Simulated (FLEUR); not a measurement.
**HfS2: band structure with PBE**

**Experimental background.**

“Stress-Tuned Optical Transitions in Layered 1T-MX2 (M=Hf, Zr, Sn; X=S, Se) Crystals”, 2022, pmc:9565717 quotes, for a bulk crystal of HfS2: band gap 1.96 eV (indirect).

Crystal: HfS2.

```
CELL_PARAMETERS angstrom
3.63966 0.00000 0.00000
-1.81983 3.15204 0.00000
0.00000 0.00000 6.05556
ATOMIC_POSITIONS crystal
Hf 0.00000 0.00000 0.00000
S 0.33333 0.66667 0.23605
S 0.66667 0.33333 0.76395
```

The cell is a database's computed one.

| Item | Value |
| --- | --- |
| Program | FLEUR MaX-R8.1 (patched build s14) |
| Task | band structure |
| Functional | PBE |
| Potentials or basis | all-electron |
| Basis | FLAPW |
| Kmax | 4.5 1/bohr |
| k mesh | 8 × 8 × 5 |
| Occupations | fermi-dirac, width 0.05 eV |
| Spin | no spin polarisation |
| inpgen profile | moderate |
| Gmax | 22.5 1/bohr |
| Muffin-tin radii | Hf 2.59, S 1.85 bohr |
| lmax | Hf 10, S 7 |
| Local orbitals a species | Hf 4, S 4 |
| Max iterations | 60 |
| Mixing factor | 0.05 |
| Mixer | Anderson |
| Mixer history | 15 |
| Density convergence | 1e-05 me/bohr^3 |

* Band gap on the k mesh: 1.20 eV, indirect (least direct gap 1.92 eV)
* Band gap along the path: 1.18 eV, indirect (least direct gap 1.98 eV)
* Valence electrons inside the program's atomic spheres: Hf 23.85; S 3.42 (radii Hf 2.59, S 1.85 bohr)

Levels at the corners of the path, in eV from the valence-band top:
```
point  band 17  band 18  band 19  band 20  band 21  band 22
    Γ    -0.06    -0.04    -0.04     2.02     2.02     2.70
    M    -2.39    -1.75    -1.24     1.32     4.06     4.07
    K    -2.03    -2.03    -1.63     2.62     3.74     3.74
    Γ    -0.06    -0.04    -0.04     2.02     2.02     2.70
    A    -1.59    -0.12    -0.12     1.99     1.99     2.95
    L    -2.28    -1.06    -0.91     1.18     4.05     4.11
    H    -2.03    -1.76    -1.76     2.78     3.45     3.45
    A    -1.59    -0.12    -0.12     1.99     1.99     2.95
    L    -2.28    -1.06    -0.91     1.18     4.05     4.11
    M    -2.39    -1.75    -1.24     1.32     4.06     4.07
    K    -2.03    -2.03    -1.63     2.62     3.74     3.74
    H    -2.03    -1.76    -1.76     2.78     3.45     3.45
```

Core levels (eV from the Fermi level):
```csv
atom,levels
1 Hf,"1s1/2 -65196.9, 2s1/2 -11138.7, 2p1/2 -10637.0, 2p3/2 -9445.1, 3s1/2 -2534.2, 3p1/2 -2312.0, 3p3/2 -2056.6, 4s1/2 -506.7, 3d3/2 -1681.0, 3d5/2 -1625.3, 4p1/2 -415.7, 4p3/2 -357.2, 4d3/2 -207.8, 4d5/2 -197.1"
2 S,"1s1/2 -2398.2, 2s1/2 -204.3, 2p1/2 -150.0, 2p3/2 -148.7"
3 S,"1s1/2 -2398.2, 2s1/2 -204.3, 2p1/2 -150.0, 2p3/2 -148.7"
```

It took 2.1 min on 1 thread of Intel(R) Xeon(R) 6975P-C (Granite Rapids), on a shared host, peak memory 0.12 GiB.

Against the measured gap of HfS2, 1.96 eV (indirect; quoted in “Stress-Tuned Optical Transitions in Layered 1T-MX2 (M=Hf, Zr, Sn; X=S, Se) Crystals”, 2022, pmc:9565717), the calculated 1.18 eV is off by -0.78 eV. Spin-orbit coupling on Hf is left out. The value is that of PBE, without temperature or zero-point motion. Semilocal functionals fall short of measured gaps as a rule. The cell is a database's relaxed one, not the measured one, which moves gaps too.

Caveat: spin-orbit coupling is left out, which moves the levels of the heavy elements.
